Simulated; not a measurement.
The system is MoPt.

```
CELL_PARAMETERS angstrom
2.82147 0.00000 0.00000
-1.41074 2.44347 0.00000
0.00000 0.00000 4.52709
ATOMIC_POSITIONS crystal
Pt 0.33333 0.66667 0.50000
Mo 0.66667 0.33333 0.00000
```

The cell comes from a database or a generator and needn't be the stable form of this composition.

| Item | Value |
| --- | --- |
| Program | unnamed code |
| Task | relaxation of cell and atoms |
| Functional | LDA |
| Potentials or basis | built-in PAW |
| Cutoff | 420 eV (not typed: the program's choice for these potentials) |
| k mesh | 11 × 11 × 6 |
| Occupations | fermi-dirac, width 0.05 eV |
| Spin | no spin polarisation |

At the start: volume 15.61 Å³/atom.

Question: Where does the relaxation end?

Answer: It ends after 5 steps and the volume is 14.72 Å³/atom (-5.7 %); space group P-6m2 (No. 187, to 0.05 Å).

The path:
```tsv
step	energy change (eV)	largest force (eV/Å)	volume (Å³)
1	0.0000	0.0000	31.21
2	-0.0900	0.0000	29.71
3	-0.0925	0.0000	29.41
4	-0.0925	0.0000	29.44
5	-0.0921	0.0000	29.44
```

Final structure:
```
Pt Mo
1.0
     2.76192    0.00000    0.00000
    -1.38096    2.39189    0.00000
     0.00000    0.00000    4.45639
Pt Mo
1 1
Direct
  0.33333 0.66667 0.50000
  0.66667 0.33333 0.00000
```

Caveat: the plane-wave basis is chosen anew once the cell has moved, so the energies of steps on either side of that aren't comparable; the PAW data sets come from PBE, with cores solved anew for the run's functional, which leaves a small shift of forces and pressure.

Timing: the LDA cell relaxation behind this (2 atoms in its input) took 21 s of wall time on 2 threads of Arm Neoverse N1, with a peak memory of 0.34 GiB. Command: `dft run input.yaml --threads 2 --pin off --max-ram 5632MiB --backend cpu --events-out ev --progress --plain --runs-dir out`. The host was shared, so the time is rough. The program was a development build.
